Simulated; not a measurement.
# CaAl$_{2}$Ge$_{2}$: levels along high-symmetry lines

```xyz
5
Lattice="4.1759 0.0000 0.0000 -2.0880 3.6164 0.0000 0.0000 0.0000 7.1767" Properties=species:S:1:pos:R:3 pbc="T T T"
Ca    0.0000    0.0000    0.0000
Al    0.0000    2.4110    4.5163
Al    2.0880    1.2055    2.6604
Ge    0.0000    2.4110    1.8815
Ge    2.0880    1.2055    5.2952
```

Atom numbers follow the list: Ca1, Al2, Al3, Ge4, Ge5.

Structure: COD 8101147, as refined from experiment and not relaxed.

These are results of DFT, PBE, all-electron LAPW, scalar-relativistic, not measurements.

Settings: a Γ-centred 8×8×4 k mesh, Fermi–Dirac smearing of 0.05 eV, basis error target 0.5 meV/atom, no spin polarisation.

Points in fractions of the reciprocal vectors of this cell: Γ (0, 0, 0), M (0.5, 0, 0), K (0.333, 0.333, 0), A (0, 0, 0.5), L (0.5, 0, 0.5), H (0.333, 0.333, 0.5). The path joins them by straight lines in the order Γ–M–K–Γ–A–L–H–A–L; legs that retrace an earlier one aren't tabulated. Energies are in eV from the Fermi level.

Q: Metal or insulator at this level of theory?

A: No gap opens: metallic or semimetallic.

Q: Tabulate bands 38 to 44, counted from the lowest band of the run, along the path.

A: 
```
k (1/Å)  point  band 38  band 39  band 40  band 41  band 42  band 43  band 44
   0.00      Γ    -1.33    -0.07     0.30     0.30     0.69     1.46     2.22
   0.22           -1.55    -1.02    -0.09    -0.04     1.19     1.65     2.40
   0.43           -2.67    -1.99    -0.69    -0.68     0.60     2.16     2.44
   0.65           -3.48    -2.33    -1.56    -1.11     0.06     2.11     2.60
   0.87      M    -3.06    -2.46    -2.22    -1.26    -0.12     2.11     2.39
   0.99           -3.02    -2.91    -2.19    -1.49     0.43     2.12     2.68
   1.12           -3.65    -2.90    -2.17    -1.95     1.53     2.05     2.76
   1.24           -4.24    -2.70    -2.32    -2.22     1.77     2.60     2.74
   1.37      K    -4.47    -2.48    -2.42    -2.42     1.62     2.83     2.83
   1.62           -3.90    -3.12    -2.16    -1.66     2.15     2.47     2.50
   1.87           -3.17    -2.53    -1.37    -0.72     1.72     2.08     2.68
   2.12           -1.73    -1.22    -0.36     0.03     1.49     1.56     2.36
   2.37      Γ    -1.33    -0.07     0.30     0.30     0.69     1.46     2.22
   2.48           -1.29    -0.38     0.19     0.19     0.40     1.88     2.28
   2.59           -1.21    -1.19    -0.05    -0.05     0.33     1.97     2.17
   2.70           -1.08    -1.08    -0.30    -0.30     0.36     1.91     2.06
   2.81      A    -1.01    -1.01    -0.42    -0.42     0.37     1.88     2.01
   3.03           -1.94    -1.40    -1.32    -0.47     1.12     2.38     2.48
   3.25           -2.46    -1.99    -1.68    -0.71     0.84     1.64     2.26
   3.46           -2.63    -2.40    -1.26    -0.96     0.52     1.11     1.25
   3.68      L    -2.55    -2.51    -1.11    -1.05     0.49     0.60     1.36
   3.81           -2.89    -2.48    -1.46    -1.13     0.80     0.95     1.35
   3.93           -3.51    -2.52    -2.01    -1.25     1.06     1.28     2.02
   4.06           -4.00    -2.91    -1.98    -1.46     1.26     1.28     2.89
   4.18      H    -4.18    -3.10    -1.73    -1.73     1.31     1.31     3.05
   4.43           -3.66    -2.53    -2.28    -1.27     1.04     1.54     3.00
   4.68           -2.67    -2.42    -1.53    -1.43     1.42     2.02     2.67
   4.93           -1.94    -1.69    -1.34    -0.61     1.40     2.07     2.66
   5.18      A    -1.01    -1.01    -0.42    -0.42     0.37     1.88     2.01
```

Cost: the run behind this (5 atoms in its input) took 20 s on 2 threads (processor not recorded). The program was a development build.
